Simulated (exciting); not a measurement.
A run of exciting sodium is set up as follows.

File input.xml:

```xml
<input>
  <title>CsH</title>
  <structure speciespath="./" tshift="false">
    <crystal scale="1">
      <basevect>0.000000000000 6.024446885307 6.024446885307</basevect>
      <basevect>6.024446885307 0.000000000000 6.024446885307</basevect>
      <basevect>6.024446885307 6.024446885307 0.000000000000</basevect>
    </crystal>
    <species speciesfile="Cs.xml" rmt="2.3">
      <atom coord="0.000000000000 0.000000000000 0.000000000000"/>
    </species>
    <species speciesfile="H.xml" rmt="1.1">
      <atom coord="0.500000000000 0.500000000000 0.500000000000"/>
    </species>
  </structure>
  <groundstate do="fromscratch" ngridk="7 7 7" rgkmax="5" gmaxvr="14" lmaxapw="10" lmaxmat="10" lmaxvr="8" xctype="GGA_PBE" stype="Gaussian" swidth="0.00073499" nempty="10" ValenceRelativity="zora" epsengy="1e-05" epspot="1e-05" maxscl="60" tforce="true" outputlevel="normal"/>
</input>
```

Potentials or basis: all-electron LAPW+lo, shipped species files, valence relativity zora.

The run is started by

```console
$ OMP_NUM_THREADS=1 exciting_smp
```

**Question.** Estimate the band gap on the k mesh.

**Answer.** 2.58 eV, direct.

Caveat: this treatment of relativity tilts energy against volume in heavier elements, by up to 2 % in the volume; spin-orbit coupling is left out, which moves the levels of the heavy elements; an odd mesh through Γ misses points on the zone boundary, where band edges often lie.

Run time: the PBE single point behind this (2 atoms in its input) took 4.1 min on one thread of Arm Neoverse V2. The host was shared with other jobs.
